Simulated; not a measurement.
Runs of the program on YSi. The structure is orthorhombic, space group Cmcm (No. 63). Conventional cell: a = 4.287 Å, b = 10.568 Å, c = 3.834 Å, α = 90.00°, β = 90.00°, γ = 90.00°. Around Y (site symmetry m2m) lie 7 Si at 2.96 to 3.13 Å. Si (site symmetry m2m) is surrounded by 2 Si at 2.49 Å. The cell is a database's computed one.

```csv
task,level,spin,U,cell,k mesh,cutoff (eV),atoms under strain,hubbard projectors,double counting,points for each segment of the path,gap on the mesh (eV),pressure (GPa),relaxed volume (Å³/atom),largest force (eV/Å)
elastic constants,PBE,off,-,as given,6 × 6 × 6,420,relaxed,-,-,-,none,0.0,-,-
relaxation of cell and atoms,RPBE,off,-,relaxed,7 × 7 × 7,420,-,-,-,-,none,0.0,(a),-
relaxation of cell and atoms,r2SCAN+D3(BJ),off,-,relaxed,7 × 7 × 7,500,-,-,-,-,-,0.0,(b),0.01
relaxation of cell and atoms,r2SCAN+U,off,Y d U = 6.2 eV,relaxed,7 × 7 × 7,500,-,ortho-atomic (the default),fll (the default),-,-,0.0,25.18,-
band structure,PBEsol,"SOC, no magnetisation",-,as given,7 × 7 × 7,420,-,-,-,14,none,-2.7,-,0.07
```

Alike in all rows: potentials or basis built-in PAW; smearing fermi-dirac 0.05 eV.

Task: Fill in the values left out.

Result: (a) 22.18; (b) 21.41.

Caveats: the PAW data sets come from PBE, with cores solved anew for the run's functional, which leaves a small shift of forces and pressure (some runs); the plane-wave basis is chosen anew once the cell has moved, so the energies of steps on either side of that aren't comparable (some runs); elastic constants of metals need much finer meshes, so these are rough (some runs); the dispersion damping was fitted for another functional or another form of the correction (some runs); the volume moved by over 15 % (some runs); the U is typed as a test and isn't derived for this compound (some runs).

A k mesh can miss the band edges, and rows without SOC leave out spin-orbit coupling on Y.

A gap of «none» marks a metal or a gap under the smearing width.

Wall-clock times with 4 atoms in the input: RPBE cell relaxation, 15 s; r2SCAN+D3(BJ) cell relaxation, 31 s; PBEsol band structure with spin-orbit coupling, 46 s; r2SCAN+U cell relaxation, 73 s; PBE elastic-constant run, 1.9 min. They ran on 2 threads of Arm Neoverse V2. Launch command: `dft run input.yaml --threads 2 --pin off --max-ram 5120MiB --backend cpu --events-out ev --progress --plain --runs-dir out`. The times give a sense of scale, and aren't a controlled comparison. The hosts were shared, and the program was a development build.
